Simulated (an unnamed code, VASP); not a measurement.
This is a calculation of CrO2 for the unnamed code.

File input.yaml:

```yaml
crystal:
  lattice:
    - [4.421, 0.0, 0.0]
    - [0.0, 4.421, 0.0]
    - [0.0, 0.0, 2.917]
  atoms:
    - { symbol: Cr, position: [0.5, 0.5, 0.5], spin: 3.0 }
    - { symbol: Cr, position: [0.0, 0.0, 0.0], spin: 3.0 }
    - { symbol: O, position: [0.801, 0.199, 0.5] }
    - { symbol: O, position: [0.699, 0.699, 0.0] }
    - { symbol: O, position: [0.199, 0.801, 0.5] }
    - { symbol: O, position: [0.301, 0.301, 0.0] }
hamiltonian:
  xc: pbe
  pseudopotentials: { kind: paw }
magnetization:
  spin_polarized: true
kpoints:
  mp_grid: { grid: [6, 6, 9] }
scf:
  occupations: { method: fermi_dirac, width: 0.05 }
output:
  forces: true
  stress: true
  eigenvalues: true
```

Potentials or basis: unnamed-code PAW.

Command:

```bash
$ dft run input.yaml --threads 2 --pin off --max-ram 5120MiB --backend cpu --events-out ev --progress --plain --runs-dir out
```

Task: Translate it to VASP 6.6.1. Potentials there: VASP PAW PBE potentials, release 64 (Cr_pv, O).

Result: As run (the cutoff follows the program's own potentials):

File INCAR:

```
  PREC = Accurate
  ENCUT = 520
  EDIFF = 1E-6
  ISMEAR = -1
  SIGMA = 0.05
  LREAL = F
  LASPH = T
  NELM = 150
  ALGO = Normal
  ISIF = 2
  LWAVE = F
  LCHARG = T
  ISPIN = 2
  MAGMOM = 4.5 4.5 0 0 0 0
  LORBIT = 11
  LMAXMIX = 4
  GGA = PE
  LELF = T
  LVHAR = T
  NBANDS = 37
```

Contents of KPOINTS:

```
regular mesh
0
Gamma
  6 6 9
```

Contents of POSCAR:

```
CrO2
1.0
    4.4210000000      0.0000000000      0.0000000000
    0.0000000000      4.4210000000      0.0000000000
    0.0000000000      0.0000000000      2.9170000000
Cr O
2 4
Direct
    0.5000000000      0.5000000000      0.5000000000
    0.0000000000      0.0000000000      0.0000000000
    0.8010000000      0.1990000000      0.5000000000
    0.6990000000      0.6990000000      0.0000000000
    0.1990000000      0.8010000000      0.5000000000
    0.3010000000      0.3010000000      0.0000000000
```

Potentials or basis: VASP PAW PBE potentials, release 64 (Cr_pv, O).

Run with:

```bash
$ cat potpaw_PBE.64/Cr_pv/POTCAR potpaw_PBE.64/O/POTCAR > POTCAR
$ mpirun -np 1 vasp_std > vasp.out
```

Both were run:

|  | VASP | unnamed code | unnamed code less VASP |
| --- | --- | --- | --- |
| gap on the k mesh at the Fermi level (eV) | none | none | - |
| pressure (GPa) | 3.0 | 2.4 | -0.62 |
| largest component of the traceless stress (GPa) | 0.57 | 0.70 | +0.129 |
| rms of the force components (eV/Å) | 0.123 | 0.130 | +0.0072 |
| net moment per atom (μB) | 0.67 | 0.67 | 0.000 |
| size of the moment on the site where the two differ most (μB) | 2.10 | 1.72 | -0.372 |

Site moments also hang on the region over which each program counts them. Atom by atom the forces differ by 0.007 eV/Å (rms over components). A gap of «none» marks a metal or a gap that the smearing closes. The two sets of potentials don't hold the same shells in valence.

Caveats: semilocal functionals often make such compounds metallic where correlation or magnetic order opens a gap, which also shifts bond lengths; only a ferromagnetic start was run, and an antiferromagnetic order may lie lower in energy; the pressure holds a Pulay correction of +0.9 GPa for the finite cutoff (unnamed code). With open d or f shells a metallic result of PBE can be an artefact of self-interaction; +U or a hybrid may open a gap.

How long it took:

|  | unnamed code | VASP |
| --- | --- | --- |
| wall time | 5.5 s | not given |
| run on | 2 threads | 1 core |
| processor | AMD EPYC 7B13 (Zen 3) | Intel Xeon 6975P-C (Granite Rapids) |
| launch command | `dft run input.yaml --threads 2 --pin off --max-ram 5120MiB --backend cpu --events-out ev --progress --plain --runs-dir out` | `mpirun -np 1 vasp_std > vasp.out` |

Each run was timed once on a shared host, so it is rough. A time includes anything else that the run computed. The unnamed code was a development build.
